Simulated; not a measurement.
SmMg2Bi2: relaxation of cell and atoms with PBE

Crystal: SmMg2Bi2.

```xyz
5
Lattice="4.8697 0.0000 0.0000 -2.4348 4.2173 0.0000 0.0000 0.0000 7.4057" Properties=species:S:1:pos:R:3 pbc="T T T"
Bi    2.4348    1.4058    1.7805
Bi    0.0000    2.8115    5.6253
Sm    0.0000    0.0000    0.0000
Mg    2.4348    1.4058    4.7583
Mg    0.0000    2.8115    2.6474
```

The cell is a database's computed one.

```yaml
Program: an electronic-structure code
Task: relaxation of cell and atoms
Functional: PBE
Potentials_or_basis: built-in PAW
Cutoff: "420 eV (not typed: the program's choice for these potentials)"
k_mesh: 6 × 6 × 4
Occupations: fermi-dirac, width 0.05 eV
Spin: collinear spin, ferromagnetic start
Starting_moments: "[0.0, 0.0, 5.0, 0.0, 0.0] μB"
Target_pressure: 20 GPa
Target_pressure_GPa: 20
```

| Item | Value |
| --- | --- |
| Relaxed volume | 23.40 Å³/atom |
| Relaxed cell | a = 4.418 Å, b = 4.418 Å, c = 6.922 Å, α = 90.00°, β = 90.00°, γ = 120.00° |
| Space group after relaxing (to 0.05 Å) | P-3m1 (No. 164) |
| Energy change on relaxing (the enthalpy is what falls) | +375.5 meV/atom |
| Ionic steps | 7 |
| Pressure after relaxing | 20.0 GPa |
| Band gap on the k mesh | none (metal or under the smearing width) |
| Net moment | 5.99 μB per cell |
| Absolute moment | 6.17 μB per cell |
| Site moments | Bi -0.02; Sm +5.66; Mg +0.00 μB |

The path:
```csv
step,energy change (eV),largest force (eV/Å),volume (Å³)
1,0.0000,0.1219,152.09
2,0.6184,0.0628,131.36
3,2.4361,0.0856,112.94
4,1.8069,0.0516,117.57
5,1.8655,0.0072,117.08
6,1.8721,0.0013,117.02
7,1.8776,0.0014,117.02
```

Final structure:
```
Bi Sm Mg
1.0
     4.41847    0.00000    0.00000
    -2.20924    3.82651    0.00000
     0.00000    0.00000    6.92154
Bi Sm Mg
2 1 2
Cartesian
  2.2092 1.2755 1.6361
  0.0000 2.5510 5.2854
  0.0000 0.0000 0.0000
  2.2092 1.2755 4.3871
  0.0000 2.5510 2.5344
```

Levels at points of the mesh, in eV from the Fermi level:
Spin up:
```tsv
k point	band 32	band 33	band 34	band 35	band 36	band 37	band 38	band 39	band 40	band 41
(0.00, 0.00, 0.00)	-0.33	-0.32	-0.26	0.57	0.57	0.66	1.15	1.16	1.16	1.24
(0.00, 0.00, -0.50)	-0.33	-0.32	-0.26	-0.20	0.27	0.27	0.85	0.95	0.95	1.92
(0.00, -0.50, 0.00)	-0.37	-0.36	-0.33	-0.31	-0.10	0.00	0.04	2.34	2.74	2.83
(0.00, -0.50, -0.50)	-0.41	-0.35	-0.32	-0.27	-0.07	0.01	0.12	1.02	2.33	2.69
```
Spin down:
```csv
k point,band 28,band 29,band 30,band 31,band 32,band 33
"(0.00, 0.00, 0.00)",-0.64,-0.64,-0.43,1.08,1.52,1.83
"(0.00, 0.00, -0.50)",-2.21,-1.27,-1.27,1.22,1.54,1.54
"(0.00, -0.50, 0.00)",-3.05,-2.47,-2.29,0.07,2.53,2.70
"(0.00, -0.50, -0.50)",-2.79,-1.57,-1.38,0.23,0.75,2.59
```

Run time: 2.9 min on 2 threads of Intel(R) Xeon(R) Platinum 8259CL CPU @ 2.50GHz (Skylake/Cascade Lake), with other jobs on the host, peak memory 1 GiB.

Caveat: the volume moved by over 15 %; the magnetic or orbital state may not be the lowest; the plane-wave basis is chosen anew once the cell has moved, so the energies of steps on either side of that aren't comparable; spin-orbit coupling is left out, which moves the levels of the heavy elements; without U or exact exchange the f levels are misplaced, which can shift volumes. The state reached can hang on the start; a lower one may exist.
